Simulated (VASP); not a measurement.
Wanted: the native input for a VASP 6.6.1 run.

```yaml
Task: single point
Functional: PBE0
Potentials_or_basis: VASP PAW PBE potentials, release 64 (In_d, P)
Cutoff: 520 eV
k_mesh: 6 × 6 × 4
Occupations: gaussian, width 0.02 eV
Spin: no spin polarisation
Grid_for_exact_exchange_PRECFOCK: Fast
Exchange_at_q_=_0: default
Further_INCAR_settings: ALGO = Normal; EDIFF = 1e-07
```

Crystal: InP.

```
CELL_PARAMETERS angstrom
4.14935 0.00000 0.00000
-2.07467 3.59344 0.00000
0.00000 0.00000 6.81042
ATOMIC_POSITIONS crystal
In 0.66667 0.33333 0.50017
In 0.33333 0.66667 0.00017
P 0.66667 0.33333 0.87483
P 0.33333 0.66667 0.37483
```

Measurements of this composition are mostly on another form, of space group No. 216.

One way to write it, as run:

POSCAR

```
InP
1.0
    4.1493500000      0.0000000000      0.0000000000
   -2.0746700000      3.5934400000      0.0000000000
    0.0000000000      0.0000000000      6.8104200000
In P
2 2
Direct
    0.6666700000      0.3333300000      0.5001700000
    0.3333300000      0.6666700000      0.0001700000
    0.6666700000      0.3333300000      0.8748300000
    0.3333300000      0.6666700000      0.3748300000
```

INCAR.step1

```
  PREC = Accurate
  ENCUT = 520
  EDIFF = 1E-5
  ISMEAR = 0
  SIGMA = 0.02
  LREAL = F
  LASPH = T
  NELM = 80
  ALGO = Normal
  ISIF = 2
  LWAVE = T
  LCHARG = F
  GGA = PE
```

INCAR.step2

```
  PREC = Accurate
  ENCUT = 520
  EDIFF = 1E-7
  ISMEAR = 0
  SIGMA = 0.02
  LREAL = F
  LASPH = T
  NELM = 80
  ALGO = Normal
  ISIF = 2
  LWAVE = F
  LCHARG = F
  GGA = PE
  LHFCALC = T
  AEXX = 0.25
  PRECFOCK = Fast
  ISTART = 1
```

KPOINTS

```
regular mesh
0
Gamma
  6 6 4
```

Potentials or basis: VASP PAW PBE potentials, release 64 (In_d, P).

Launch:

```bash
$ cat potpaw_PBE.64/In_d/POTCAR potpaw_PBE.64/P/POTCAR > POTCAR
$ cp INCAR.step1 INCAR
$ mpirun -np 1 vasp_std > vasp.out
$ cp INCAR.step2 INCAR
$ mpirun -np 1 vasp_std > vasp.out
```

Results of the run:

| Quantity | Value |
| --- | --- |
| Pressure | 0.5 GPa |
| Largest force | 0.003 eV/Å |
| Band gap on the k mesh | 2.14 eV, direct |

Caveat: the PAW data sets were made with another functional, which shifts forces and pressure a little; spin-orbit coupling is left out, which moves the levels of the heavy elements.

Run time: 3 h on 1 thread of Intel(R) Xeon(R) Platinum 8488C (Sapphire Rapids), with other jobs on the host, peak memory 0.32 GiB.
